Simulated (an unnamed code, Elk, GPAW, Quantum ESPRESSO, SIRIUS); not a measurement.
MgO: bulk modulus by level of theory

```
Mg O
1.0
     0.00000    2.09700    2.09700
     2.09700    0.00000    2.09700
     2.09700    2.09700    0.00000
Mg O
1 1
Direct
  0.00000 0.00000 0.00000
  0.50000 0.50000 0.50000
```

The cell is a database's computed one, not the measured one.

| rung | level | program and potentials | cutoff (eV) | k mesh | smearing | core time | chip | bulk modulus (GPa) | notes |
| --- | --- | --- | --- | --- | --- | --- | --- | --- | --- |
| LDA | LDA | unnamed code, all-electron LAPW, scalar-relativistic | - | 11 × 11 × 11 | tetrahedron | 28 s | Intel Xeon Platinum 8375C Ice Lake | 172.2 | - |
| GGA + dispersion | PBEsol+D4 | GPAW, PAW data sets generated for this functional | 800 | 9 × 9 × 9 | fermi-dirac 0.05 | - | Intel Xeon Platinum 8488C Sapphire Rapids | 161.3 | - |
| GGA + dispersion | PBE+D3(zero damping) | GPAW, GPAW PAW data sets (gpaw-data 1.2.1) | 800 | 9 × 9 × 9 | fermi-dirac 0.05 | - | Arm Neoverse V1 | 158.9 | - |
| GGA | PBE | GPAW, GPAW PAW data sets (gpaw-data 1.2.1) | 800 | 9 × 9 × 9 | fermi-dirac 0.05 | - | Arm Neoverse V1 | 150.1 | - |
| GGA + dispersion | PBE+D3(BJ) | Quantum ESPRESSO, PseudoDojo 0.4.1 SR PBE standard | 1143 | 11 × 11 × 11 | fermi-dirac 0.05 | - | Arm Neoverse V2 | 158.3 | - |
| GGA | PBEsol | SIRIUS, all-electron FP-LAPW, apw+lo standard | - | 11 × 11 × 11 | fermi-dirac 0.05 | - | AMD EPYC 7B13 Zen 3 | 157.8 | - |
| GGA | AM05 | SIRIUS, all-electron FP-LAPW, apw+lo standard | - | 11 × 11 × 11 | fermi-dirac 0.05 | - | Arm Neoverse V1 | 154.6 | - |
| GGA | PBEsol | Elk, all-electron APW+lo, large basis | - | 11 × 11 × 11 | fermi-dirac 0.05 | - | Arm Neoverse N1 | 157.2 | - |

Times are single runs on shared hosts, so they are rough; meshes, cutoffs and the tasks' sizes weigh on the time. Task: equation of state. All rows: no spin polarisation. Smearing widths are in eV. Meshes differ between rows, which moves values too. Meshes are those of the run's cell of 2 atoms unless a note names another. Runs on faulty files, with rough fits or with known faults for this quantity aren't shown. No row holds spin-orbit coupling.

By rung: LDA 172.2; GGA + dispersion 158.3 to 161.3; GGA 150.1 to 157.8 (GPa).

LDA gives the stiffest lattice and plain PBE the softest, with PBEsol and AM05 between them. This probably follows mainly from the equilibrium volume each functional prefers. In an ionic rocksalt crystal, Madelung attraction is balanced by steep Pauli repulsion between closed-shell ions, so even a slight contraction raises the curvature of the energy markedly. LDA typically overbinds such solids and PBE underbinds them, while PBEsol and AM05 temper PBE's bias towards expanded lattices.

Adding D3 with zero damping to PBE in the same program raises the modulus from 150.1 to 158.9 GPa, as expected when extra attraction compresses the ions against their repulsive walls. PBEsol reaches 157.8 GPa without any such term, so the stiffening alone can't establish how much dispersion contributes to the cohesion of MgO. Pairwise coefficients that don't fully reflect the low polarisability of the magnesium cation could exaggerate that contribution. Comparison with a measured modulus would also require zero-point and thermal effects, which generally soften the lattice.

Quantum ESPRESSO was version 7.5.
